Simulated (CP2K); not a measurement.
# TiS2 under changes of volume

One of the cells (19.139 Å³/atom); the others are scaled copies at fixed shape and fractional positions:

```
Ti S
1.0
     3.41200    0.00000    0.00000
    -1.70600    2.95488    0.00000
     0.00000    0.00000    5.69500
Ti S
1 2
Direct
  0.00000 0.00000 0.00000
  0.66667 0.33333 0.75000
  0.33333 0.66667 0.25000
```

| Quantity | Value |
| --- | --- |
| Program | CP2K 2026.2 |
| Functional | PBEsol |
| Potentials or basis | POTENTIAL_UZH Ti GTH-PBE-q12, S GTH-PBE-q6; TZVP-MOLOPT-PBE-GTH basis |
| Density cutoff | 6123 eV |
| k mesh | 9 × 9 × 5 |
| Occupations | fermi-dirac, width 0.05 eV |
| Spin | no spin polarisation |

| volume (Å³/atom) | energy over the lowest point (meV/atom) | pressure (GPa) | largest force (eV/Å) |
| --- | --- | --- | --- |
| 17.991 | 6.08 | 3.6 | 0.572 |
| 18.374 | ? | ? | ? |
| 18.756 | 0.00 | -0.9 | 0.060 |
| 19.139 | 4.63 | -2.9 | 0.169 |
| 19.522 | 13.71 | -4.7 | 0.382 |
| 19.905 | 26.80 | -6.3 | 0.579 |
| 20.287 | 43.51 | -7.7 | 0.762 |

**Question.** What does the run at 18.374 Å³/atom give?

**Answer.** Energy over the lowest point 0.31 meV/atom; pressure 1.2 GPa; largest force 0.306 eV/Å.

Worked out: A Birch-Murnaghan fit of order 3 (a polynomial in V^(-2/3)) to the other rows has its minimum at 18.59 Å³/atom with B0 = V·E''(V) = 105 GPa and B' = 4.0 at fixed shape and positions, which overstates the stiffness. It gives 0.31 meV/atom at 18.374 Å³/atom, against the run's 0.31, and -dE/dV = 1.2 GPa, against 1.2.

Energies are extrapolated to zero smearing.

Caveats: the potentials were made for another functional, which shifts forces and pressure; the basis of atomic orbitals isn't converged, which shifts pressures, moduli and gaps; this functional lacks dispersion, which binds the layers, so the pressure and a relaxed spacing across them are unreliable (some runs).

Time and hardware: 7 timed runs behind this (PBEsol single point; inputs of 3 atoms) needed 56 to 86 s of wall time each (median 61 s), on one thread of Intel Xeon Platinum 8175M (Skylake/Cascade Lake). Launch command: `OMP_NUM_THREADS=1 cp2k.psmp -i tis2_eos.inp -o tis2_eos.out`. The hosts were shared with other jobs, which can slow a run.
